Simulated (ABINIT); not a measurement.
The system is AlAs.

```xyz
2
Lattice="0.0000 2.8304 2.8304 2.8304 0.0000 2.8304 2.8304 2.8304 0.0000" Properties=species:S:1:pos:R:3 pbc="T T T"
As    4.2456    4.2456    4.2456
Al    0.0000    0.0000    0.0000
```

Base run:

| Quantity | Value |
| --- | --- |
| Program | ABINIT 10.8.3 (patched build) |
| Functional | AM05 |
| Potentials or basis | JTH PAW PBE v2.0 |
| Cutoff | 544 eV |
| k mesh | 8 × 8 × 8 |
| Occupations | fermi-dirac, width 0.05 eV |
| Spin | no spin polarisation |

Its results: band gap on the k mesh 1.39 eV, indirect (least direct gap 2.02 eV); pressure 0.9 GPa.

Task: After a change of settings the same cell gave: band gap on the k mesh 1.35 eV, indirect (least direct gap 1.84 eV); pressure -1.4 GPa. Which change was it?
A. functional from AM05 to PBEsol; k mesh from 8 × 8 × 8 to 3 × 3 × 3
B. functional from AM05 to LDA-VWN; potentials or basis from JTH PAW PBE v2.0 to JTH PAW LDA v2.0
C. functional from AM05 to PBEsol; potentials or basis from JTH PAW PBE v2.0 to JTH PAW PBE v2.0 sp; valence electrons from 18 to 8
D. functional from AM05 to rPW86PBE

Result: B.

Caveats: the PAW data sets were made with another functional, which shifts forces and pressure a little (some runs).

Timing: 7 timed runs behind this (inputs of 2 atoms) took 9.5 s to 3.9 min of wall time each (median 49 s), on one thread of Arm Neoverse V1. For example: PBEsol single point, 9.5 s; LDA-VWN band structure, 49 s; rPW86PBE band structure, 57 s; PBE band structure, 3.9 min. This isn't a like-for-like benchmark. The hosts were shared, so the times are rough.
